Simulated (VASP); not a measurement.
A run of VASP 6.6.1 is set up as follows.

INCAR

```
ALGO = Fast
EDIFF = 1E-8
ENCUT = 520
GGA = PE
ISIF = 2
ISMEAR = -1
LASPH = T
LCHARG = F
LEFG = T
LREAL = Auto
LWAVE = F
NBANDS = 100
NELM = 100
PREC = Accurate
SIGMA = 0.02
```

KPOINTS

```
k-points
0
Gamma
  3 4 3
```

Contents of POSCAR:

```
Pb3SO6
1.0
    7.1816000000      0.0000000000      0.0000000000
    0.0000000000      5.7848000000      0.0000000000
   -1.7285342900      0.0000000000      7.8650973960
Pb S O
6 2 12
Direct
    0.6085000000      0.2500000000      0.4146000000
    0.3915000000      0.7500000000      0.5854000000
    0.2265000000      0.2500000000      0.8466000000
    0.7735000000      0.7500000000      0.1534000000
    0.0843000000      0.2500000000      0.3743000000
    0.9157000000      0.7500000000      0.6257000000
    0.7130000000      0.2500000000      0.8830000000
    0.2870000000      0.7500000000      0.1170000000
    0.8260000000      0.2500000000      0.0350000000
    0.1740000000      0.7500000000      0.9650000000
    0.5840000000      0.4620000000      0.8210000000
    0.4160000000      0.9620000000      0.1790000000
    0.4160000000      0.5380000000      0.1790000000
    0.5840000000      0.0380000000      0.8210000000
    0.8050000000      0.0150000000      0.4120000000
    0.1950000000      0.5150000000      0.5880000000
    0.1950000000      0.9850000000      0.5880000000
    0.8050000000      0.4850000000      0.4120000000
    0.8430000000      0.2500000000      0.6960000000
    0.1570000000      0.7500000000      0.3040000000
```

Potentials or basis: VASP PAW PBE potentials, release 64 (Pb_d, S, O).

The run is started by

```console
$ cat potpaw_PBE.64/Pb_d/POTCAR potpaw_PBE.64/S/POTCAR potpaw_PBE.64/O/POTCAR > POTCAR
$ mpirun -np 1 vasp_std > vasp.out
```

Task: What does it give for the band gap on the k mesh?

Result: 2.01 eV, indirect (least direct gap 2.24 eV).

Task: What does it give for the pressure?

Result: 8.5 GPa.

Task: Estimate the largest force.

Result: 18.605 eV/Å.

Electric field gradients, principal values (V/Å²):
```tsv
atom	Vxx	Vyy	Vzz
1 Pb	-172.215	-768.198	940.413
2 Pb	-172.215	-768.198	940.413
3 Pb	64.386	184.727	-249.113
4 Pb	64.386	184.727	-249.113
5 Pb	65.054	113.815	-178.869
6 Pb	65.054	113.815	-178.869
7 S	32.194	41.515	-73.708
8 S	32.194	41.515	-73.708
9 O	-17.361	-32.218	49.579
10 O	-17.361	-32.218	49.579
11 O	-59.881	-96.973	156.854
12 O	-59.881	-96.973	156.854
13 O	-59.881	-96.973	156.854
14 O	-59.881	-96.973	156.854
15 O	9.223	22.260	-31.483
16 O	9.223	22.260	-31.483
17 O	9.223	22.260	-31.483
18 O	9.223	22.260	-31.483
19 O	-61.125	-133.559	194.683
20 O	-61.125	-133.559	194.683
```

Caveat: spin-orbit coupling is left out, which as a rule narrows the gap of such compounds by several tenths of an eV; an odd mesh through Γ misses points on the zone boundary, where band edges often lie; forces of over 1 eV/Å show positions far from the minimum, so gaps and moduli don't describe the material at rest.

Timing: the VASP run behind this (20 atoms in its input) took 11 min on one MPI rank of AMD EPYC 9R45 (Zen 5). The host was shared with other jobs.
